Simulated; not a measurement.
## Levels of theory for BaZnCO3F2 (P6_3/m)

All numbers come from an electronic-structure code. The values are computed, non-magnetic, and not measurements.

The cell is BaZnCO3F2 (P6_3/m) from a database of computed structures; cell and atoms were relaxed with r2SCAN. It is hexagonal, P6_3/m (No. 176); a = 4.852 Å, c = 9.812 Å in the conventional setting, 12.50 Å³ an atom. Around Ba lie 6 F at 2.84 Å and 6 O at 2.95 Å; around Zn lie 2 F at 2.00 Å and 3 O at 2.02 Å; around C lie 3 O at 1.28 Å; around O lie 1 C at 1.28 Å and 1 Zn at 2.02 Å and 2 Ba at 2.95 Å; around F lie 1 Zn at 2.00 Å and 3 Ba at 2.84 Å.

```
Ba Zn C O F
1.0
     4.85197    0.00000    0.00000
    -2.42599    4.20193    0.00000
     0.00000    0.00000    9.81216
Ba Zn C O F
2 2 2 6 4
Direct
  0.00000 0.00000 0.00000
  0.00000 0.00000 0.50000
  0.33333 0.66667 0.25000
  0.66667 0.33333 0.75000
  0.66667 0.33333 0.25000
  0.33333 0.66667 0.75000
  0.62234 0.72596 0.75000
  0.89637 0.62234 0.25000
  0.10363 0.37766 0.75000
  0.37766 0.27404 0.25000
  0.27404 0.89637 0.75000
  0.72596 0.10363 0.25000
  0.66667 0.33333 0.95431
  0.33333 0.66667 0.45431
  0.66667 0.33333 0.54569
  0.33333 0.66667 0.04569
```

Relaxed lattice by functional, symmetry kept:
```
functional  k mesh  a (Å)   c (Å)  volume (Å³/atom)
       PBE   6×6×2  4.903  10.123             13.17
    r2SCAN   6×6×2  4.852   9.812             12.50
```

Band edges at fixed r2SCAN geometry:
```
  level  k mesh  gap (eV)      kind                    edges  least direct gap (eV)
PBE+SOC   6×6×4      5.10  indirect  (0.083, 1/4, 0.354) → Γ                   5.11
 r2SCAN   6×6×4      5.78  indirect  (0.083, 1/4, 0.354) → Γ                   5.79
  HSE06   6×6×2      7.15  indirect                    M → Γ                   7.20
   PBE0   6×6×2      7.90  indirect                    M → Γ                   7.95
```
Wave cutoffs: 420 eV, 500 eV (r2SCAN).
Points off the special ones are mesh points or PBE's searched band edges, reused at the other levels. PBE's own run along the path (5.10 eV) came before the search for the edges and missed one, so it isn't listed.

With HSE06 the valence top lies at M and the conduction bottom at Γ, 7.15 eV higher; the smallest vertical gap, at Γ, is 7.20 eV.

Direct and least gap lie within 0.04 eV at some levels, so the kind of gap isn't settled.

Only the levels marked +SOC include spin-orbit coupling.

Coordinates of k points refer to the reciprocal vectors of the primitive cell of the runs.

The meshes of the hybrids are coarse, so their gaps aren't converged to the digits shown.

Timing: 7 timed runs behind this (inputs of 16 atoms) took 3.4 s to 3 min of wall time each (median 18 s), on one NVIDIA H100 GPU, with 2 threads of AMD EPYC 7R13 (Zen 3). For example: PBE band structure, 3.4 s; r2SCAN single point, 3.5 s; r2SCAN relaxation, 9.8 s; PBE relaxation, 28 s; HSE06 single point, 2.1 min; PBE0 single point, 3 min. The times give a sense of scale, and aren't a controlled comparison. The hosts were shared, and the program was a development build.
